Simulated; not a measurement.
# Cu2O (Cuprite) (Pn-3m): relaxation of cell and atoms with SVWN5

Aim: the relaxation of cell and atoms of Cu2O (Cuprite) with SVWN5.

Program: an electronic-structure code. These are calculated values, not measurements. Logs are shortened: lines on timing, memory, paths and dates and some standing lists are left out, and cuts for length are marked.

## (1) The crystal as given

It takes space group Pn-3m (No. 224, cubic). The conventional cell has a = 4.260 Å, b = 4.260 Å, c = 4.260 Å, α = 90.00°, β = 90.00°, γ = 90.00°. Cu (site symmetry -3m) is surrounded by 2 O at 1.84 Å. O (site symmetry -43m) is surrounded by 4 Cu at 1.84 Å.

## (2) Relaxation of cell and atoms, SVWN5

Input file input.yaml:

```yaml
crystal:
  lattice:
    - [4.26, 0.0, 0.0]
    - [0.0, 4.26, 0.0]
    - [0.0, 0.0, 4.26]
  atoms:
    - { symbol: Cu, position: [0.75, 0.25, 0.75] }
    - { symbol: Cu, position: [0.75, 0.75, 0.25] }
    - { symbol: Cu, position: [0.25, 0.75, 0.75] }
    - { symbol: Cu, position: [0.25, 0.25, 0.25] }
    - { symbol: O, position: [0.5, 0.5, 0.5] }
    - { symbol: O, position: [0.0, 0.0, 0.0] }
hamiltonian:
  xc: { exchange: slater, correlation: vwn5 }
  pseudopotentials: { kind: paw }
kpoints:
  mp_grid: { grid: [6, 6, 6] }
scf:
  occupations: { method: fermi_dirac, width: 0.05 }
output:
  forces: true
  stress: true
relax:
  f_tol: 0.01
  max_steps: 40
  cell: { stress_tol: 0.05 }
```

Potentials or basis: built-in PAW.

Started as:

```sh
dft run input.yaml --threads 2 --pin off --max-ram 5120MiB --backend cpu --events-out ev --progress --plain --runs-dir out
```

What it wrote:

```text
Warning: RAYON_NUM_THREADS=2 ignored (pool sized by the plan → 2); use --threads N
Engine: dft, aarch64-unknown-linux-gnu
Pseudopotentials: kind: paw
Pseudopotential: Cu, paw, valence charge 19, recommended cutoff 420 eV (normal), Cu.paw
Pseudopotential: O, paw, valence charge 6, recommended cutoff 420 eV (normal), O.paw
Functional definition: unnamed
  exchange = slater_x
  correlation = vwn5_c
Crystal: 6 atoms, lattice volume = 77.309 Å³
Basis set: ecut = 420 eV, 1503 PW (Γ)
Bands: 53, of which v1, the nominal top of the filled ones, is band 44 counted from 1 (43 counted from 0)
Symmetry: 48 space group operations
Space group: Pn-3m (ITA 224), of the structure as read, at distance tolerance 4.3e-5 Å
k-points: 20 of 216
Non-local potential: Cu, projectors of the file, l = 0: 3, l = 1: 2, l = 2: 3, l = 3: 1
Non-local potential: O, projectors of the file, l = 0: 2, l = 1: 2, l = 2: 1
PAW form: soft (Blöchl's): semilocal exchange-correlation on the pseudo side does not see the compensation charge
PAW frozen core: Cu, regenerated for the run's functional, and the local potential with it (the file was generated under x = pbe(κ = 0.804, μ = 0.2195149727645171), c = pbe(β = 0.06672455060314922))
PAW frozen core: O, regenerated for the run's functional, and the local potential with it (the file was generated under x = pbe(κ = 0.804, μ = 0.2195149727645171), c = pbe(β = 0.06672455060314922))
PAW one-centre angular grid: Cu, 590 points (default); XC on 64 Gauss nodes
PAW one-centre angular grid: O, 110 points (default); XC on 64 Gauss nodes
Initial density: superposition of atomic densities (neutral atoms: chi_scale 0, normalization atom), corrected by the library's trained network
Initial wavefunctions: pseudopotential atomic-orbital guess
Functional: x = slater, c = vwn5
SCF iter   1: F=—  HF=-27331.981925 eV  |F-HF|=—  |Δ(HF+E_count)|=         —  Δρ=2.32e-2  dr2=2.50e-1  ethr=1.77e-3  ⟨swp⟩=6.2  Hψ=3867  notcnv=0  defer=3
preconditioner: auto → Resta (q_TF=auto, 2.788 Å⁻¹)  ε∞=11.2  [insulator: Δε(μ)=0.529 eV  Ē_g=9.875 eV  σ=0.050 eV  W_gap=0.99  n_scr=26 (ndim 8)  ℏωp=31.6 eV  f_vac=0.023  D(μ)=0.00/eV (n_scr^D=0)  ε∞_Penn≈11.2]
SCF iter   2: F=—  HF=-27331.942836 eV  |F-HF|=—  |Δ(HF+E_count)|=   3.91e-2  Δρ=1.11e-2  dr2=5.58e-2  ethr=2.84e-4  ⟨swp⟩=2.0  Hψ=1867  notcnv=0  defer=54
SCF iter   3: F=—  HF=-27331.922516 eV  |F-HF|=—  |Δ(HF+E_count)|=   2.03e-2  Δρ=5.12e-3  dr2=9.77e-3  ethr=6.34e-5  ⟨swp⟩=2.0  Hψ=1927  notcnv=0  defer=54
SCF iter   4: F=—  HF=-27331.920728 eV  |F-HF|=—  |Δ(HF+E_count)|=   1.79e-3  Δρ=1.85e-3  dr2=1.29e-3  ethr=1.11e-5  ⟨swp⟩=2.4  Hψ=1384  notcnv=0  defer=54
SCF iter   5: F=—  HF=-27331.920364 eV  |F-HF|=—  |Δ(HF+E_count)|=   3.65e-4  Δρ=3.15e-4  dr2=5.55e-5  ethr=1.46e-6  ⟨swp⟩=2.7  Hψ=1525  notcnv=0  defer=54
SCF iter   6: F=—  HF=-27331.920349 eV  |F-HF|=—  |Δ(HF+E_count)|=   1.53e-5  Δρ=7.41e-5  dr2=1.89e-6  ethr=6.30e-8  ⟨swp⟩=2.0  Hψ=1498  notcnv=0  defer=54
SCF iter   7: F=—  HF=-27331.920349 eV  |F-HF|=—  |Δ(HF+E_count)|=   2.63e-7  Δρ=2.98e-5  dr2=3.62e-7  ethr=2.15e-9  ⟨swp⟩=1.4  Hψ=1102  notcnv=0  defer=54
SCF iter   8: F=-27331.920349 eV  HF=-27331.920349 eV  |F-HF|=4.44e-9  |Δ(HF+E_count)|=   2.75e-8  Δρ=3.11e-6  dr2=8.61e-9  ethr=1.14e-10  ⟨swp⟩=4.0  Hψ=3367  notcnv=0
SCF 1 converged in 8 iterations: F = -27331.920349 eV  dr2 = 8.61e-9
relax step   1: F+E_penalty+E_count = -27331.92034881 eV  Δ(F+E_penalty+E_count) = +0.000e0 eV  max|allowed force component| = 5.397e-18 eV/Å  Δτ_max = 0.0000 Å  P = -8.464 GPa  Ω = 77.309 Å³  (8 SCF iters, dr2 threshold 1.00e-7 eV, accepted)
Crystal: 6 atoms, lattice volume = 74.844 Å³
Basis set: ecut = 420 eV, 1419 PW (Γ)
Initial density: handed on by an earlier stage of this run
Initial wavefunctions: those handed on with the density
iter 1 solved again at ethr=4.08e-5 eV; its pass at ethr=3.10e-3 eV (dr2=3.59e-2 eV) is discarded
SCF iter   1: F=—  HF=-27332.036950 eV  |F-HF|=—  |Δ(HF+E_count)|=         —  Δρ=8.87e-3  dr2=3.65e-2  ethr=4.08e-5  ⟨swp⟩=1.8  Hψ=4285  notcnv=0
preconditioner: auto → Resta (q_TF=auto, 2.803 Å⁻¹)  ε∞=11.0  [insulator: Δε(μ)=0.617 eV  Ē_g=10.172 eV  σ=0.050 eV  W_gap=0.99  n_scr=26 (ndim 8)  ℏωp=32.1 eV  f_vac=0.015  D(μ)=0.00/eV (n_scr^D=0)  ε∞_Penn≈11.0]
SCF iter   2: F=—  HF=-27332.033859 eV  |F-HF|=—  |Δ(HF+E_count)|=   3.09e-3  Δρ=4.96e-3  dr2=8.83e-3  ethr=4.08e-5  ⟨swp⟩=2.5  Hψ=1820  notcnv=0
SCF iter   3: F=—  HF=-27332.029892 eV  |F-HF|=—  |Δ(HF+E_count)|=   3.97e-3  Δρ=1.57e-3  dr2=1.48e-3  ethr=1.00e-5  ⟨swp⟩=2.2  Hψ=2056  notcnv=0
SCF iter   4: F=—  HF=-27332.029499 eV  |F-HF|=—  |Δ(HF+E_count)|=   3.93e-4  Δρ=3.74e-4  dr2=6.54e-5  ethr=1.68e-6  ⟨swp⟩=2.4  Hψ=1702  notcnv=0  defer=2
SCF iter   5: F=—  HF=-27332.029561 eV  |F-HF|=—  |Δ(HF+E_count)|=   6.20e-5  Δρ=3.28e-4  dr2=5.14e-5  ethr=7.44e-8  ⟨swp⟩=2.0  Hψ=1577  notcnv=0  defer=2
SCF iter   6: F=—  HF=-27332.029571 eV  |F-HF|=—  |Δ(HF+E_count)|=   1.05e-5  Δρ=4.80e-5  dr2=1.84e-6  ethr=5.84e-8  ⟨swp⟩=2.0  Hψ=1504  notcnv=0  defer=2
SCF iter   7: F=-27332.029571 eV  HF=-27332.029571 eV  |F-HF|=2.74e-8  |Δ(HF+E_count)|=   1.78e-7  Δρ=1.43e-5  dr2=1.27e-7  ethr=6.82e-10  ⟨swp⟩=4.0  Hψ=3469  notcnv=0
SCF 2 converged in 7 iterations: F = -27332.029571 eV  dr2 = 1.27e-7
relax step   2: F+E_penalty+E_count = -27332.02957125 eV  Δ(F+E_penalty+E_count) = -1.092e-1 eV  max|allowed force component| = 4.202e-17 eV/Å  Δτ_max = 0.0000 Å  P = -4.589 GPa  Ω = 74.844 Å³  energy of the carried Pulay correction = +7.897e-3 eV  (7 SCF iters, dr2 threshold 6.00e-7 eV, accepted)
Crystal: 6 atoms, lattice volume = 72.120 Å³
Basis set: ecut = 420 eV, 1365 PW (Γ)
iter 1 solved again at ethr=5.52e-5 eV; its pass at ethr=3.10e-3 eV (dr2=4.86e-2 eV) is discarded
SCF iter   1: F=—  HF=-27332.084039 eV  |F-HF|=—  |Δ(HF+E_count)|=         —  Δρ=1.05e-2  dr2=4.93e-2  ethr=5.52e-5  ⟨swp⟩=1.9  Hψ=4308  notcnv=0
[... 28 lines left out ...]
SCF iter   6: F=—  HF=-27332.062079 eV  |F-HF|=—  |Δ(HF+E_count)|=   2.10e-9  Δρ=3.23e-6  dr2=4.17e-9  ethr=1.19e-11  ⟨swp⟩=2.0  Hψ=1887  notcnv=0
SCF iter   7: F=—  HF=-27332.062079 eV  |F-HF|=—  |Δ(HF+E_count)|=  8.37e-10  Δρ=6.69e-7  dr2=1.99e-10  ethr=4.74e-12  ⟨swp⟩=2.8  Hψ=1482  notcnv=0
SCF iter   8: F=-27332.062079 eV  HF=-27332.062079 eV  |F-HF|=7.28e-12  |Δ(HF+E_count)|=  4.37e-11  Δρ=1.92e-7  dr2=1.92e-11  ethr=1.00e-12  ⟨swp⟩=4.0  Hψ=3410  notcnv=0
SCF 5 converged in 8 iterations: F = -27332.062079 eV  dr2 = 1.92e-11
relax step   5: F+E_penalty+E_count = -27332.06207907 eV  Δ(F+E_penalty+E_count) = +1.138e-2 eV  max|allowed force component| = 2.660e-17 eV/Å  Δτ_max = 0.0000 Å  P = -0.253 GPa  Ω = 72.413 Å³  stress off target by 2.53e-1 GPa  SCF on the basis re-selected at this cell (its energy is not comparable with the rows above)  (8 SCF iters)
basis re-selected at this cell: Δ(F+E_penalty+E_count) = +1.138e-2 eV, ΔP = -0.255 GPa vs the last step (what re-selecting the basis moved, of the pressure what is left beyond the Pulay correction that the steps carried, after the strain that the cell walked since its last selection, with what the two solves' SCF thresholds leave and, on support functions, any second-order correction that the steps lacked; it is no measure of the basis error at this ecutwfc). This SCF's stress stands 2.53e-1 GPa from its target on what of the cell is left free (relax.cell.stress_tol is 5.00e-2 GPa) and its largest allowed force component is 2.66e-17 eV/Å (relax.f_tol is 1.00e-2 eV/Å): not within both, so this SCF does not close the relaxation
Crystal: 6 atoms, lattice volume = 72.292 Å³
iter 1 solved again at ethr=1.24e-7 eV; its pass at ethr=3.10e-3 eV (dr2=1.09e-4 eV) is discarded
SCF iter   1: F=—  HF=-27332.062579 eV  |F-HF|=—  |Δ(HF+E_count)|=         —  Δρ=4.85e-4  dr2=1.06e-4  ethr=1.24e-7  ⟨swp⟩=2.5  Hψ=4129  notcnv=0
preconditioner: auto → Resta (q_TF=auto, 2.819 Å⁻¹)  ε∞=10.8  [insulator: Δε(μ)=0.709 eV  Ē_g=10.465 eV  σ=0.050 eV  W_gap=1.00  n_scr=26 (ndim 8)  ℏωp=32.7 eV  f_vac=0.011  D(μ)=0.00/eV (n_scr^D=0)  ε∞_Penn≈10.8]
SCF iter   2: F=—  HF=-27332.062568 eV  |F-HF|=—  |Δ(HF+E_count)|=   1.07e-5  Δρ=2.60e-4  dr2=2.27e-5  ethr=1.21e-7  ⟨swp⟩=2.0  Hψ=1530  notcnv=0
SCF iter   3: F=—  HF=-27332.062558 eV  |F-HF|=—  |Δ(HF+E_count)|=   1.06e-5  Δρ=8.57e-5  dr2=4.27e-6  ethr=2.58e-8  ⟨swp⟩=2.0  Hψ=1838  notcnv=0
SCF iter   4: F=—  HF=-27332.062557 eV  |F-HF|=—  |Δ(HF+E_count)|=   1.10e-6  Δρ=2.05e-5  dr2=1.88e-7  ethr=4.85e-9  ⟨swp⟩=2.3  Hψ=1390  notcnv=0
SCF iter   5: F=-27332.062557 eV  HF=-27332.062557 eV  |F-HF|=1.30e-8  |Δ(HF+E_count)|=   1.95e-7  Δρ=1.85e-5  dr2=1.40e-7  ethr=1.81e-10  ⟨swp⟩=4.0  Hψ=3660  notcnv=0
SCF 6 converged in 5 iterations: F = -27332.062557 eV  dr2 = 1.40e-7
relax step   6: F+E_penalty+E_count = -27332.06255691 eV  Δ(F+E_penalty+E_count) = -4.778e-4 eV  max|allowed force component| = 3.816e-17 eV/Å  Δτ_max = 0.0000 Å  P = +0.000 GPa  Ω = 72.292 Å³  energy of the carried Pulay correction = +3.817e-4 eV  (5 SCF iters, dr2 threshold 1.60e-7 eV, accepted)
iter 1 solved again at ethr=8.77e-8 eV; its pass at ethr=3.10e-3 eV (dr2=7.72e-5 eV) is discarded
SCF iter   1: F=—  HF=-27332.061662 eV  |F-HF|=—  |Δ(HF+E_count)|=         —  Δρ=4.08e-5  dr2=3.33e-7  ethr=8.77e-8  ⟨swp⟩=3.0  Hψ=6312  notcnv=0
preconditioner: auto → Resta (q_TF=auto, 2.819 Å⁻¹)  ε∞=10.7  [insulator: Δε(μ)=0.709 eV  Ē_g=10.467 eV  σ=0.050 eV  W_gap=1.00  n_scr=26 (ndim 8)  ℏωp=32.7 eV  f_vac=0.013  D(μ)=0.00/eV (n_scr^D=0)  ε∞_Penn≈10.7]
SCF iter   2: F=—  HF=-27332.061659 eV  |F-HF|=—  |Δ(HF+E_count)|=   3.12e-6  Δρ=1.63e-5  dr2=4.84e-8  ethr=3.79e-10  ⟨swp⟩=2.0  Hψ=1892  notcnv=0
SCF iter   3: F=—  HF=-27332.061659 eV  |F-HF|=—  |Δ(HF+E_count)|=   1.49e-8  Δρ=1.68e-5  dr2=8.45e-8  ethr=5.50e-11  ⟨swp⟩=2.0  Hψ=1729  notcnv=0
SCF iter   4: F=—  HF=-27332.061659 eV  |F-HF|=—  |Δ(HF+E_count)|=   5.21e-9  Δρ=5.49e-6  dr2=1.23e-8  ethr=5.50e-11  ⟨swp⟩=3.0  Hψ=1936  notcnv=0
SCF iter   5: F=—  HF=-27332.061659 eV  |F-HF|=—  |Δ(HF+E_count)|=   5.38e-9  Δρ=1.18e-6  dr2=7.05e-10  ethr=1.39e-11  ⟨swp⟩=2.0  Hψ=1571  notcnv=0
SCF iter   6: F=—  HF=-27332.061659 eV  |F-HF|=—  |Δ(HF+E_count)|=  4.66e-10  Δρ=8.26e-7  dr2=3.63e-10  ethr=1.00e-12  ⟨swp⟩=2.0  Hψ=1578  notcnv=0
SCF iter   7: F=-27332.061659 eV  HF=-27332.061659 eV  |F-HF|=3.64e-12  |Δ(HF+E_count)|=  4.73e-11  Δρ=2.02e-7  dr2=1.84e-11  ethr=1.00e-12  ⟨swp⟩=3.0  Hψ=3911  notcnv=0
SCF 7 converged in 7 iterations: F = -27332.061659 eV  dr2 = 1.84e-11
relax step   7: F+E_penalty+E_count = -27332.06165868 eV  Δ(F+E_penalty+E_count) = +8.982e-4 eV  max|allowed force component| = 4.510e-17 eV/Å  Δτ_max = 0.0000 Å  P = -0.004 GPa  Ω = 72.292 Å³  stress off target by 3.64e-3 GPa  SCF on the basis re-selected at this cell (its energy is not comparable with the rows above)  (7 SCF iters)
basis re-selected at this cell: Δ(F+E_penalty+E_count) = +8.982e-4 eV, ΔP = -0.004 GPa vs the last step (what re-selecting the basis moved, of the pressure what is left beyond the Pulay correction that the steps carried, after the strain that the cell walked since its last selection, with what the two solves' SCF thresholds leave and, on support functions, any second-order correction that the steps lacked; it is no measure of the basis error at this ecutwfc). This SCF's stress stands 3.64e-3 GPa from its target on what of the cell is left free (relax.cell.stress_tol is 5.00e-2 GPa) and its largest allowed force component is 4.51e-17 eV/Å (relax.f_tol is 1.00e-2 eV/Å): within both
SCF converged after 7 iterations
Free energy (F): -27332.061659 eV
Harris-Foulkes:  -27332.061659 eV  (|F-HF|=3.64e-12)
Internal energy: -27332.061641 eV  (E = F + TS)
E sigma→0 (E₀):  -27332.061650 eV
Entropy (-TS):   -0.000017 eV (-0.003 meV/atom)
Fermi energy:    12.142586 eV
--- Per-component energies (eV) ---
  E_band       = -1772.072919
  E_kinetic    = 1548.576031
  E_local      = -19274.518418  (includes V_loc(G=0)·N_el)
  E_nonlocal   = 1692.994578
  E_hartree    = 8400.152958
  E_xc         = -496.440135
  E_vxc        = -642.270748  (∫ρ·V_xc dr)
  E_paw        = -6677.508850  (= ΣΔE_a)
  E_vpaw       = -1897.165852  (= ΣTr[D̂ρ^β])
  E_aug_tail   = 0.006121  (compensation charges beyond the density's cutoff)
  E_ewald      = -12527.317444
  E_core_change = 1.993519  (= ΣΔE_core)
  E_smearing   = -0.000017  (= −TS)
  E_closure    = -0.000000  (closes the sum)
  Σ components = -27332.061659   (vs F -27332.061659, Δ=0.00e0)
--- Forces (eV/Å), atoms counted from 1 ---
  atom   1  Cu     0.00000000    -0.00000000     0.00000000
  atom   2  Cu     0.00000000    -0.00000000     0.00000000
  atom   3  Cu     0.00000000     0.00000000    -0.00000000
  atom   4  Cu     0.00000000     0.00000000    -0.00000000
  atom   5  O     -0.00000000    -0.00000000     0.00000000
  atom   6  O      0.00000000     0.00000000    -0.00000000
  max |Σ_I F_I| component: 4.63e-18 eV/Å
--- Stress (GPa, compression-positive) ---
       -0.003643       0.000000      -0.000000
        0.000000      -0.003643       0.000000
       -0.000000       0.000000      -0.003643
  P = ⅓ Tr σ = -0.0036 GPa (-0.036 kbar)
--- Relaxed structure (5 steps of the walk, 5 accepted, 2 SCFs on fresh bases) ---
  F+E_penalty+E_count = -27332.06165868 eV   max|allowed force component| = 4.510e-17 eV/Å   (the final SCF, on the basis selected at the relaxed cell)
  cell:  # Å, volume = 72.2920 Å³
    - [4.16578443164836, -1.3642003772742918e-33, -9.148167235839369e-34]
    - [-8.827178911774829e-34, 4.16578443164836, -3.209883240645393e-35]
    - [1.1234591342258874e-34, -3.209883240645393e-35, 4.16578443164836]
  atoms:
    - { symbol: Cu, position: [0.7500000000000001, 0.25, 0.7500000000000001] }
    - { symbol: Cu, position: [0.7500000000000001, 0.7500000000000001, 0.25] }
    - { symbol: Cu, position: [0.25, 0.7500000000000001, 0.7500000000000001] }
    - { symbol: Cu, position: [0.25, 0.25, 0.25] }
    - { symbol: O, position: [0.5, 0.5, 0.5] }
    - { symbol: O, position: [-8.850805229145928e-35, -3.396853680654742e-35, -4.7093357403835024e-36] }
```

Run time: 12 s. Hardware: 2 threads of Arm Neoverse V2, shared host; peak memory 0.38 GiB.

Results:

```
Free energy                            : -27332.0617 eV
Relaxed volume                         : 12.05 Å³/atom
Relaxed cell                           : a = 4.166 Å, b = 4.166 Å, c = 4.166 Å, α = 90.00°, β = 90.00°, γ = 90.00°
Space group after relaxing (to 0.05 Å) : Pn-3m (No. 224)
Energy gained by relaxing              : 23.6 meV/atom
Ionic steps                            : 7
Pressure after relaxing                : 0.0 GPa
Band gap on the k mesh                 : 0.71 eV
```

The path:
| step | energy change (eV) | largest force (eV/Å) | volume (Å³) |
| --- | --- | --- | --- |
| 1 | 0.0000 | 0.0000 | 77.31 |
| 2 | -0.1092 | 0.0000 | 74.84 |
| 3 | -0.1535 | 0.0000 | 72.12 |
| 4 | -0.1531 | 0.0000 | 72.41 |
| 5 | -0.1417 | 0.0000 | 72.41 |
| 6 | -0.1422 | 0.0000 | 72.29 |
| 7 | -0.1413 | 0.0000 | 72.29 |

Final structure:
```yaml
crystal:
  lattice:
    - [4.16578, 0.00000, 0.00000]
    - [0.00000, 4.16578, 0.00000]
    - [0.00000, 0.00000, 4.16578]
  atoms:
    - { symbol: Cu, position: [0.75000, 0.25000, 0.75000] }
    - { symbol: Cu, position: [0.75000, 0.75000, 0.25000] }
    - { symbol: Cu, position: [0.25000, 0.75000, 0.75000] }
    - { symbol: Cu, position: [0.25000, 0.25000, 0.25000] }
    - { symbol: O, position: [0.50000, 0.50000, 0.50000] }
    - { symbol: O, position: [0.00000, 0.00000, 0.00000] }
```

Caveat: the plane-wave basis is chosen anew once the cell has moved, so the energies of steps on either side of that aren't comparable; the pressure holds a Pulay correction of +0.5 GPa for the finite cutoff; the PAW data sets come from PBE, with cores solved anew for the run's functional, which leaves a small shift of forces and pressure.
